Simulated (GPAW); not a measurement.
The system is Au.

```
CELL_PARAMETERS angstrom
0.00000 2.03500 2.03500
2.03500 0.00000 2.03500
2.03500 2.03500 0.00000
ATOMIC_POSITIONS crystal
Au 0.00000 0.00000 0.00000
```

```yaml
Program: GPAW 26.7.0
Task: relaxation of cell and atoms
Functional: PBE
Potentials_or_basis: GPAW PAW data sets (gpaw-data 1.2.1)
Cutoff: 600 eV
Basis: pw
k_mesh: 11 × 11 × 11
Occupations: fermi-dirac, width 0.05 eV
Spin: no spin polarisation
```

At the start: pressure 13.3 GPa; volume 16.85 Å³/atom.

Q: Where does the relaxation end?

A: Over 3 steps the energy falls by 51.4 meV/atom and the volume is 18.15 Å³/atom (+7.7 %); space group Fm-3m (No. 225, to 0.05 Å).

Step by step:
```tsv
step	energy change (eV)	largest force (eV/Å)	pressure (GPa)	volume (Å³)
1	0.0000	0.0000	13.31	16.85
2	-0.0493	0.0000	2.35	17.90
3	-0.0514	0.0000	0.31	18.15
```

Final structure:
```yaml
crystal:
  lattice:
    - [0.00000, 2.08570, 2.08570]
    - [2.08570, 0.00000, 2.08570]
    - [2.08570, 2.08570, 0.00000]
  atoms:
    - { symbol: Au, position: [0.00000, 0.00000, 0.00000] }
```

Caveat: with this Au data set, volumes or pressures lay over 1.5 % or 2 GPa off other programs in two to four cells of ten; the real-space grid changes only in steps as the cell moves.

Cost: the PBE cell relaxation behind this took 32 s on one thread of Arm Neoverse V1. The host was shared, so the time is rough.
